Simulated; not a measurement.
# MnSe: couplings from the ferromagnetic state against total energies — the program, plane waves and PAW

Space group Fm-3m (No. 225), 2 atoms in the cell of the first input below: a = 3.852 Å, b = 3.852 Å, c = 3.852 Å, α = 60.00°, β = 60.00°, γ = 60.00°.

The structure is a measured one, not always of the ambient phase, taken without relaxation (pressure -1.3 GPa with this functional, without spin–orbit coupling). Functional: PBE.

The couplings come from the ferromagnetic state by the force theorem with constrained moments:

```yaml
crystal:
  lattice:
    - [0.0, 2.7239995766, 2.7239995766]
    - [2.7239995766, 0.0, 2.7239995766]
    - [2.7239995766, 2.7239995766, 0.0]
  atoms:
    - { symbol: Mn, position: [0.0, 0.0, 0.0], spin: 4.72 }
    - { symbol: Se, position: [0.5, 0.5, 0.5] }
basis:
  ecutwfc: 420
  ecutrho_ratio: 4
kpoints:
  mp_grid: { grid: [10, 10, 10] }
  band_path:
    path:
      - [[0.0, 0.0, 0.0], [0.5, 0.0, 0.5], [0.625, 0.25, 0.625]]
      - [[0.375, 0.375, 0.75], [0.0, 0.0, 0.0], [0.5, 0.5, 0.5], [0.5, 0.25, 0.75], [0.5, 0.0, 0.5]]
    npoints: 6
hamiltonian:
  xc: pbe
scf:
  occupations: { method: gaussian, width: 0.05 }
  lower_state_search: "off"
output:
  forces: true
  stress: true
  eigenvalues: true
  populations: true
  eigenstates:
    nscf_kmesh: { grid: [10, 10, 10] }
    top_band: c36
    exchange_couplings: { magnetic: [{ site: 0 }] }
    magnetocrystalline_anisotropy: {}
magnetization:
  spin_polarized: true
checkpoint:
  read: start.run
  write: ck
  compress: false
  write_wavefunctions: false
  write_every: 100000
```

```bash
dft run input.yaml --threads 4 --pin off --max-ram 9216MiB --backend cpu --events-out ev --progress --plain --runs-dir out
```

start.run is the saved state of an earlier run of the same cell.

Time: 83 s on 4 threads of Intel(R) Xeon(R) Platinum 8259CL CPU @ 2.50GHz (Skylake/Cascade Lake), on a shared host, peak memory 1.6 GiB.

Couplings between Mn atoms, for E = −Σ(i≠j) J_ij e_i·e_j with unit vectors (each pair counted twice):

```json
{"distance (Å)": "3.852", "neighbours": "12", "J (meV)": "0.338"}
{"distance (Å)": "5.448", "neighbours": "6", "J (meV)": "-7.490"}
{"distance (Å)": "6.672", "neighbours": "24", "J (meV)": "-0.213"}
{"distance (Å)": "7.705", "neighbours": "12", "J (meV)": "0.225"}
{"distance (Å)": "8.614", "neighbours": "24", "J (meV)": "-0.524"}
{"distance (Å)": "9.436", "neighbours": "8", "J (meV)": "0.111"}
{"distance (Å)": "10.192", "neighbours": "48", "J (meV)": "0.012"}
{"distance (Å)": "10.896", "neighbours": "6", "J (meV)": "-0.917"}
{"distance (Å)": "11.557", "neighbours": "24", "J (meV)": "-0.036"}
{"distance (Å)": "11.557", "neighbours": "12", "J (meV)": "0.002"}
```

28 shells out to 18.9 Å enter the sums below; those further out add 0.84 meV to J(0).

The program gives no ordering temperature for this run: by its own couplings the state isn't the lowest.

At rigid moments, leaving out the upper third of the empty bands moves a coupling by up to 1 % of the largest.

Q: What energy per Mn above the ferromagnet does the model give for the order with wave vector q = (0.000, 0.000, 0.500) in units of the reciprocal cell vectors?

A: E(q) − E(0) = Σ J_ij (1 − cos q·R_ij). The shells that add most, as J × Σ(1 − cos): 0.338 × 12.00 at 3.85 Å, -7.490 × 12.00 at 5.45 Å, -0.213 × 24.00 at 6.67 Å, -0.524 × 24.00 at 8.61 Å, -0.100 × 48.00 at 12.18 Å, 0.269 × 12.00 at 16.34 Å, and 0.47 meV from the 22 other shells kept; in all -104.61 meV.

Each order was then solved self-consistently. The input for the first:

```yaml
crystal:
  lattice:
    - [0.0, 2.7239995766, 2.7239995766]
    - [2.7239995766, 0.0, 2.7239995766]
    - [5.4479991532, 5.4479991532, 0.0]
  atoms:
    - { symbol: Mn, position: [0.0, 0.0, 0.0], spin: 5.0 }
    - { symbol: Se, position: [0.5, 0.5, 0.25] }
    - { symbol: Mn, position: [0.0, 0.0, 0.5], spin: -5.0 }
    - { symbol: Se, position: [0.5, 0.5, 0.75] }
basis:
  ecutwfc: 420
  ecutrho_ratio: 4
kpoints:
  mp_grid: { grid: [10, 10, 5] }
hamiltonian:
  xc: pbe
scf:
  occupations: { method: gaussian, width: 0.05 }
output:
  forces: true
  stress: true
  eigenvalues: true
  populations: true
  write_density: true
  write_potential: true
  elf: true
  volumetric_format: npy
magnetization:
  spin_polarized: true
```

```bash
dft run input.yaml --threads 4 --pin off --max-ram 9216MiB --backend cpu --events-out ev --progress --plain --runs-dir out
```

Time: 9.1 s on 4 threads of Intel(R) Xeon(R) Platinum 8259CL CPU @ 2.50GHz (Skylake/Cascade Lake), on a shared host, peak memory 0.69 GiB.

Total energies count from the ferromagnet on the 10×10×10 mesh, or from a ferromagnetic run in the same doubled cell where its mesh isn't the equal of that (spin moment 4.29 μB).

```json
{"order": "collinear order in a doubled cell", "q": "0.000 0.000 0.500", "model (meV)": "-104.61", "total energies (meV)": "-122.94", "largest spin moment (μB)": "4.20", "gap on the mesh (eV)": "0.74"}
{"order": "collinear order in a doubled cell", "q": "0.000 0.500 0.500", "model (meV)": "-21.92", "total energies (meV)": "-26.71", "largest spin moment (μB)": "4.28", "gap on the mesh (eV)": "0.00"}
```

The model has the sign of the total energies in all 2 rows, and meets their size within a third for 2; the largest miss is 18.34 meV. The lowest state tried has q = (0.000, 0.000, 0.500), 122.94 meV under the ferromagnet. The couplings are derived for small turns about the ferromagnet. By its own couplings the ferromagnet isn't the lowest state: J(q) is largest at q = (0.000, 0.000, 0.400).

Caveats: couplings not converged in the mesh; no spin–orbit coupling; the ferromagnetic state is metallic at this level, and the convergence of the total energies in the k-mesh was not tested; the order found in nature may be another, or none; without a Hubbard U the functional can make an insulator metallic, should this be one.

The second-neighbour coupling of -7.490 meV dominates and favours the order at q = (0.000, 0.000, 0.500), where all these pairs are antiparallel. This is the type-II order familiar from rocksalt manganese chalcogenides. The likely origin is superexchange along straight Mn–Se–Mn bridges: half-filled Mn e_g orbitals overlap with Se p, and virtual hopping lowers the energy only for antiparallel spins. At q = (0.000, 0.500, 0.500) these pairs stay parallel, so the gain is small and comes from more distant shells.

The spin moments barely change between the orders, which supports a picture of robust local moments on high-spin d⁵ Mn. The model's underestimate of both energy gains therefore probably reflects electronic rearrangement away from the ferromagnet more than moment collapse.

The maximum of J(q) at 0.400 suggests frustration: the antiferromagnetic coupling at 10.896 Å joins spins that are parallel in the type-II order. No spiral was solved self-consistently, so the total energies don't establish whether that tendency survives once the gap opens.
